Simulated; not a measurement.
# Ga₂S₃: gradients before and after relaxing the atoms

Start: an entry of the Crystallography Open Database (COD), taken as it stands.

Space group Cc (No. 9); a = 11.1070, b = 6.3950, c = 7.0210 Å, β = 121.17°.

| site | Wyckoff | site symmetry | x | y | z |
| --- | --- | --- | --- | --- | --- |
| Ga1 | 4a | 1 | 0.5421 | 0.9023 | 0.1251 |
| Ga3 | 4a | 1 | 0.2003 | 0.9321 | 0.1156 |
| S5 | 4a | 1 | 0.4950 | 0.5861 | 0.9838 |
| S7 | 4a | 1 | 0.3378 | 0.9075 | 0.4999 |
| S9 | 4a | 1 | 0.6741 | 0.0840 | 0.0084 |

One atom of each set is listed; the run and its k-mesh use a cell of 10 atoms with edges of 6.41, 6.41, 7.02 Å.

The numbers come from a DFT calculation (PBE, plane waves and PAW, scalar-relativistic, 420 eV cutoff, Γ-centred 8×8×7 k-points, Fermi–Dirac smearing 0.02 eV).

The largest force at the start is 0.32 eV/Å. Relaxing the ions at fixed cell moves them by 0.044 Å at most (atom 8, S) and 0.028 Å rms.

| site | moved (Å) | first shell before | first shell after | V_zz before (10²¹ V/m²) | η before |
| --- | --- | --- | --- | --- | --- |
| Ga1 | 0.007 | 4 S at 2.19–2.33 Å | 4 S at 2.21–2.34 Å | -5.61 | 0.38 |
| Ga3 | 0.003 | 4 S at 2.20–2.32 Å | 4 S at 2.21–2.34 Å | -5.74 | 0.13 |
| S5 | 0.030 | 2 Ga at 2.19–2.20 Å, angle 106° | 2 Ga at 2.21 Å, angle 105° | -14.94 | 0.53 |
| S7 | 0.044 | 3 Ga at 2.31–2.32 Å | 3 Ga at 2.32–2.34 Å | -9.99 | 0.10 |
| S9 | 0.032 | 3 Ga at 2.31–2.33 Å | 3 Ga at 2.32–2.34 Å | -10.12 | 0.06 |

(1) What are V_zz and η after the relaxation?

## Answers

(1) 

```json
{"site": "Ga1", "V_zz after": "-5.40", "η after": "0.33", "change of V_zz": "+0.21"}
{"site": "Ga3", "V_zz after": "-5.67", "η after": "0.18", "change of V_zz": "+0.07"}
{"site": "S5", "V_zz after": "-15.42", "η after": "0.49", "change of V_zz": "-0.48"}
{"site": "S7", "V_zz after": "-9.37", "η after": "0.11", "change of V_zz": "+0.62"}
{"site": "S9", "V_zz after": "-9.57", "η after": "0.04", "change of V_zz": "+0.55"}
```

The largest change of V_zz is on S7, from -9.99 to -9.37. In per cent, |V_zz| changes by -4 to -1 on Ga, -6 to +3 on S (all sites that start above 0.5).

Of two timed runs behind this (inputs of 10 atoms), the shorter took 35 s of wall time and the longer 95 s, on 4 threads of Intel Xeon Platinum 8488C (Sapphire Rapids). Launch command: `dft run input.yaml --threads 4 --pin off --max-ram 8192MiB --backend cpu --events-out ev --progress --plain --runs-dir out`. The hosts were shared, and the program was a development build.
